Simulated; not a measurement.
# Sr2SiS4 — ⁸⁷Sr NMR of the central transition

Cell: a Materials Project structure (computed, not necessarily an observed phase).

Space group P2_1/m (No. 11); a = 6.6087, b = 6.6595, c = 8.2623 Å, β = 108.22°.

| site | Wyckoff | site symmetry | x | y | z |
| --- | --- | --- | --- | --- | --- |
| Sr1 | 2e | m | 0.2837 | 0.7500 | 0.9518 |
| Sr3 | 2e | m | 0.2248 | 0.7500 | 0.4293 |
| Si | 2e | m | 0.7213 | 0.7500 | 0.7968 |
| S7 | 2e | m | 0.8865 | 0.7500 | 0.0616 |
| S9 | 2e | m | 0.9169 | 0.7500 | 0.6357 |
| S11 | 4f | 1 | 0.5104 | 0.5020 | 0.7372 |

One atom of each set is listed.

The numbers come from a DFT calculation (r2SCAN, plane waves and PAW, scalar-relativistic, 500 eV cutoff, Γ-centred 5×4×4 k-points, Fermi–Dirac smearing 0.02 eV).

⁸⁷Sr has I = 9/2 and Q = 305.0 mb (Pyykkö 2018); at 21.1 T its Larmor frequency is ν₀ = 39.1 MHz. Only the quadrupole interaction is simulated: positions count from each site's isotropic chemical shift, and shift anisotropy, dipolar and J coupling are left out.

Simulated pattern of one Sr site (static powder, Gaussian broadening 5 kHz):

```csv
offset (kHz),height
-62.97,0
-59.83,7
-56.68,26
-53.54,39
-50.39,41
-47.25,43
-44.10,45
-40.96,47
-37.81,49
-34.67,52
-31.52,55
-28.38,59
-25.23,63
-22.09,70
-18.94,80
-15.80,97
-12.66,100
-9.51,88
-6.37,81
-3.22,79
-0.08,78
3.07,75
6.21,77
9.36,96
12.50,90
15.65,57
18.79,44
21.94,40
25.08,36
28.22,23
31.37,6
34.51,0
```

Task: Which |C_Q| and η does the pattern imply?

Result: The pattern spans 86.8 kHz before broadening and its centre of gravity is at -12.1 kHz, which fixes P_Q; the places of the horns and steps fix η. That gives P_Q = 18.4 MHz, |C_Q| = 17.4 MHz and η = 0.61, the values that the calculation gives site Sr3 (8 S at 3.04–3.46 Å). The other sites have |C_Q| = 32.0 MHz. The sign of C_Q can't be read from the pattern.

Without spin–orbit coupling (the program notes it for Sr) the gradients can shift by some per cent, and by up to a factor of two, as the program warns.

Timing: the run behind this (14 atoms in its input) took 2.2 min of wall time on one thread of Arm Neoverse V2. The command was `dft run input.yaml --threads 1 --pin off --max-ram 2560MiB --backend cpu --events-out ev --progress --plain --runs-dir out`. The host was shared with other jobs. The program was a development build.
